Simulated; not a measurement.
Density of states of NaGa₄ (I4/mmm, a = 4.184 Å, b = 4.184 Å, c = 11.154 Å, α = 90.00°, β = 90.00°, γ = 90.00°), in states per eV and primitive cell, averaged over bins of 0.4 eV. The calculation used DFT PBEsol, scalar-relativistic, plane waves, PAW.

Cutoff 420 eV; k points 12×12×12 on the computed 5-atom cell (Γ-centred); Gaussian smearing, width 0.10 eV; no spin polarisation.

The cell is relaxed at this level. The states (both spins) are summed by tetrahedra on a 18×18×18 mesh at the self-consistent density. Energies are bin centres; the table starts no lower than −8 eV and ends at 6 eV, or lower where the solved bands end.

It is a metal at this level.

```
E − E_F (eV) total Ga 4p Ga 4s Na 3s
       -7.85   1.33   0.56   0.72   0.03
       -7.45   1.42   0.60   0.77   0.02
       -7.05   1.00   0.45   0.52   0.01
       -6.65   0.77   0.36   0.39   0.01
       -6.25   0.59   0.28   0.30   0.00
       -5.85   0.99   0.46   0.50   0.01
       -5.45   1.82   0.92   0.86   0.02
       -5.05   1.48   0.76   0.70   0.01
       -4.65   0.92   0.48   0.43   0.01
       -4.25   0.86   0.45   0.39   0.00
       -3.85   1.37   0.82   0.52   0.01
       -3.45   1.24   0.84   0.36   0.01
       -3.05   1.43   1.10   0.30   0.01
       -2.65   1.32   1.03   0.26   0.01
       -2.25   1.67   1.40   0.23   0.01
       -1.85   2.24   1.93   0.24   0.03
       -1.45   2.16   1.88   0.22   0.03
       -1.05   2.02   1.77   0.20   0.02
       -0.65   1.88   1.64   0.19   0.01
       -0.25   1.28   1.05   0.19   0.01
        0.15   0.99   0.76   0.19   0.01
        0.55   1.31   0.88   0.35   0.03
        0.95   1.24   0.77   0.34   0.06
        1.35   2.14   1.23   0.68   0.10
        1.75   2.28   1.26   0.74   0.12
        2.15   1.95   1.13   0.56   0.11
        2.55   2.08   1.24   0.55   0.11
        2.95   2.03   1.23   0.44   0.14
        3.35   2.23   1.42   0.41   0.14
        3.75   2.43   1.58   0.38   0.16
        4.15   2.72   1.79   0.36   0.20
        4.55   2.44   1.54   0.34   0.19
        4.95   2.33   1.40   0.31   0.23
        5.35   2.23   1.35   0.24   0.23
        5.75   2.59   1.52   0.24   0.26
```

The columns after the total are the Löwdin projections on the occupied valence shells of the potentials. The rest of the total lies in shells that are empty in the free atom, which aren't projected, and between the atoms.

Cost: 1 run of about 3.1 core-minutes, on AMD EPYC 7R43 (Zen 3) (shared hosts).